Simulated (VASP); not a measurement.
Runs of VASP 6.6.1 on CeB2Rh3. It takes space group P6/mmm (No. 191, hexagonal). The conventional cell has a = 5.499 Å, b = 5.499 Å, c = 3.085 Å, α = 90.00°, β = 90.00°, γ = 120.00°. Around Ce (site symmetry 6/mmm) lie 2 Ce at 3.08 Å and 12 Rh at 3.15 Å and 6 B at 3.17 Å. Rh (site symmetry mmm) has 4 B at 2.21 Å as nearest neighbours. Around B (site symmetry -6m2) lie 6 Rh at 2.21 Å. 

```csv
task,potentials or basis,cell,cutoff (eV),smearing,gap on the mesh (eV),pressure (GPa),moment (μB),relaxed volume (Å³/atom)
relaxation of cell and atoms,"VASP PAW PBE potentials, release 54 (Ce, Rh_pv, B)",relaxed,600,fermi-dirac 0.05 eV,none,0.0,0.70,13.46
relaxation of cell and atoms,"VASP PAW PBE potentials, release 64 (Ce, Rh_pv, B_h)",relaxed,980,fermi-dirac 0.05 eV,none,0.0,0.69,13.46
band structure,"VASP PAW PBE potentials, release 54 (Ce, Rh, B)",as given,500,fermi-dirac 0.05 eV,-,-,0.00,-
band structure,"VASP PAW PBE potentials, release 54 (Ce, Rh_pv, B)",as given,520,fermi-dirac 0.05 eV,-,-,(b),-
relaxation of cell and atoms,"VASP PAW PBE potentials, release 54 (Ce, Rh, B)",relaxed,580,fermi-dirac 0.05 eV,none,0.1,0.00,13.45
band structure,"VASP PAW PBE potentials, release 64 (Ce, Rh_pv, B_s)",as given,400,fermi-dirac 0.05 eV,-,-1.3,0.00,-
single point,"VASP PAW PBE potentials, release 64 (Ce, Rh_pv, B)",as given,520,gaussian 0.015 eV,none,(a),0.00,-
relaxation of cell and atoms,"VASP PAW PBE potentials, release 64 (Ce, Rh_pv, B_s)",relaxed,480,fermi-dirac 0.05 eV,none,-0.1,0.70,13.46
```

Alike in all rows: level PBE; spin collinear, ferromagnetic start; k mesh 6 × 6 × 9.

Task: Estimate the missing entries.

Result: (a) -0.7; (b) 0.75.

Caveats: the magnetic or orbital state may not be the lowest; spin-orbit coupling is left out, which moves the levels of the heavy elements; without U or exact exchange the f levels are misplaced, which can close gaps and shift moments and volumes.

A k mesh can miss the band edges, and the runs leave out spin-orbit coupling on Ce, Rh.

A gap of «none» marks a metal or a gap under the smearing width.

The runs don't all hold the same shells in valence.

Wall-clock times with 6 atoms in the input: PBE single point, 7.9 min; PBE band structure (3 runs), 5.8 to 13 min each; PBE cell relaxation (4 runs), 7.2 to 21 min each. They ran on one MPI rank of Intel Xeon Platinum 8488C (Sapphire Rapids). Launch command: `mpirun -np 1 vasp_std > vasp.out`. The times give a sense of scale, and aren't a controlled comparison. The hosts were shared, so the times are rough.
